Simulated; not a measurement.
## Density of states of CsH

```
Cs H
1.0
     0.00000    3.18800    3.18800
     3.18800    0.00000    3.18800
     3.18800    3.18800    0.00000
Cs H
1 1
Cartesian
  0.0000 0.0000 0.0000
  3.1880 3.1880 3.1880
```

The cell is COD entry 9008622, as deposited and not checked against the literature; nothing was relaxed.

Spin–orbit coupling is left out, though it moves levels of the heavy atoms by tenths of an eV or more.

Computed with an electronic-structure code, DFT, PBE, all-electron LAPW, scalar-relativistic.

Numerical set-up: a Γ-centred 8×8×8 k mesh, Fermi–Dirac smearing of 0.02 eV, basis error target 0.5 meV/atom, no spin polarisation.

States per eV and cell, averaged over 0.6 eV, from -1.6 to 3.6 eV, with energies (bin centres) from the valence-band top; empty bins are left out. The partial columns, the largest 3 alone, are projections on Löwdin-orthogonalised atomic shells (those that the program's projection atoms carry: the occupied ones and, for some elements, an empty d or f shell; other empty shells have no column), summed over atoms of an element. Weights on diffuse s and p shells depend on that basis and aren't pure angular character.

| E (eV) | total | H 1s | Cs 6s | Cs 5p |
| --- | --- | --- | --- | --- |
| -1.4 | 0.14 | 0.06 | 0.06 | 0.00 |
| -0.8 | 2.05 | 1.60 | 0.28 | 0.07 |
| -0.2 | 1.14 | 0.98 | 0.07 | 0.05 |
| 2.2 | 0.01 | 0.00 | 0.00 | 0.00 |
| 2.8 | 0.46 | 0.02 | 0.32 | 0.00 |
| 3.4 | 2.09 | 0.07 | 0.81 | 0.01 |

Task: Which of the resolved shells contributes most in the top eV of the valence band?

Result: H 1s, with 82 % of all states there; Cs 6s follows with 10 %.

Time and hardware: the run behind this (2 atoms in its input) took 8.3 s on one thread (processor not recorded). The program was a development build.
